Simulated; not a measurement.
## A series in volume per atom on AlBO₃

Results calculated with an electronic-structure code, not measured. Density functional energy, stress (positive in compression), forces and moments (in spheres) of a cell at fixed atoms, energy at zero smearing over the elements' standard crystals or gases in the same functional; plane waves with PAW datasets, Gamma-centred k mesh.

Cell of the first row (space group R-3c, No. 167):
```
AlBO3
1.0
      2.1254     1.2271     4.3785
     -2.1254     1.2271     4.3785
      0.0000    -2.4543     4.3785
Al B O
2 2 6
Direct
  0.50000 0.50000 0.50000
  0.00000 0.00000 0.00000
  0.75000 0.75000 0.75000
  0.25000 0.25000 0.25000
  0.44229 0.05771 0.75000
  0.75000 0.44229 0.05771
  0.05771 0.75000 0.44229
  0.55771 0.94229 0.25000
  0.25000 0.55771 0.94229
  0.94229 0.25000 0.55771
```

Settings of every row: functional PBE; dispersion none; spin none; wave cutoff 520 eV; k mesh 9x9x9; occupations gaussian; smearing width 0.05 eV.

Limits: odd k mesh can miss points on the zone edge.

```csv
row,volume per atom (Å³),pressure (GPa),largest force (eV/Å)
1,6.852,59.87,2.572
2,7.83,?,?
3,8.157,-0.01,0.001
4,8.809,-16.23,0.872
5,9.135,-22.23,1.232
```

Question: what pressure should row 2 give?

Worked fit of pressure. Take u = (V_r/V)^(2/3) − 1 with V_r = 8.483 Å³ an atom, which is twice the finite (Eulerian) strain; such expansions in the strain, on which the Birch-Murnaghan equation of state is built, carry the rest volume and the bulk modulus. The shown rows have u = 0.15298, 0.02647, -0.02483, -0.04817. Least squares give pressure = −8.972 + 316.492 × u + 872.62 × u² GPa; a straight line predicts inner rows, each left out in turn, worse (root mean square 5 against 0.17 GPa). The rows lie off it by 0.00, -0.03, 0.06, -0.04 (root mean square 0.039 GPa). The pressure vanishes at u = 0.0264, or V = 8.158 Å³ an atom, and there the bulk modulus at fixed shape and fractions is B = −V dP/dV = (2/3)(1 + u) dP/du = 248 GPa. Letting shape and atoms relax would as a rule lower it, by much in layered, chain or molecular crystals. The withheld row has u = 0.05485, so the fit gives −8.972 + 316.492 × (0.05485) + 872.62 × (0.05485)² = 11.01 GPa.

The calculation gave 10.84 GPa. The fit lies 0.17 GPa (1.6 % of the value, 0.21 % of the column's range) above it; its largest miss of a shown row is 0.06 GPa.

The other values of row 2: largest force 0.524 eV/Å.

Run times: 5 timed runs behind this (PBE single point; inputs of 10 atoms) took 7.2 to 10 s of wall time each (median 7.3 s), on 2 threads of Arm Neoverse V2. Launch command: `dft run input.yaml --threads 2 --pin off --max-ram 4096MiB --backend cpu --events-out ev --progress --plain --runs-dir out`. The hosts were shared, and the program was a development build.
